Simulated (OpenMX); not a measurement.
The system is AlSn.

```
CELL_PARAMETERS angstrom
4.19811 0.00000 0.00000
-2.09905 3.63567 0.00000
0.00000 0.00000 3.30685
ATOMIC_POSITIONS crystal
Sn 0.33146 0.66059 0.49587
Al 0.00564 0.00428 0.99455
```

The cell comes from a database or a generator and needn't be the stable form of this composition.

The cell isn't the ideal one: atoms moved at random, drawn with an rms of 0.05 Å.

Base run:

| Property | Result |
| --- | --- |
| Program | OpenMX 3.8.5 |
| Functional | PBE |
| Potentials or basis | OpenMX 2013 PBE set, Sn7.0-s3p2d1, Al7.0-s2p1d1, grid cutoff 500 Ry |
| k mesh | 7 × 7 × 9 |
| Occupations | fermi-dirac, width 0.05 eV |
| Spin | no spin polarisation |

Its results: band gap on the k mesh none (metal or under the smearing width); pressure 1.2 GPa; largest force 0.139 eV/Å.

Problem. The run is repeated on the same cell with these changes: potentials or basis from OpenMX 2013 PBE set, Sn7.0-s3p2d1, Al7.0-s2p1d1, grid cutoff 500 Ry to OpenMX 2013 PBE set, Sn7.0-s3p2d2f1, Al7.0-s3p2d2, grid cutoff 500 Ry. What comes out?

Solution. Band gap on the k mesh none (metal or under the smearing width); pressure -2.1 GPa; largest force 0.123 eV/Å.

Caveats: the basis of atomic orbitals isn't converged, which shifts pressures, moduli and gaps.

Of two timed runs behind this (PBE single point; inputs of 2 atoms), the shorter took 39 s of wall time and the longer 1.8 min, on one thread of Arm Neoverse V1. Launch command: `openmx AlSn.dat -nt 1 > AlSn.std`. The hosts were shared with other jobs, which can slow a run.
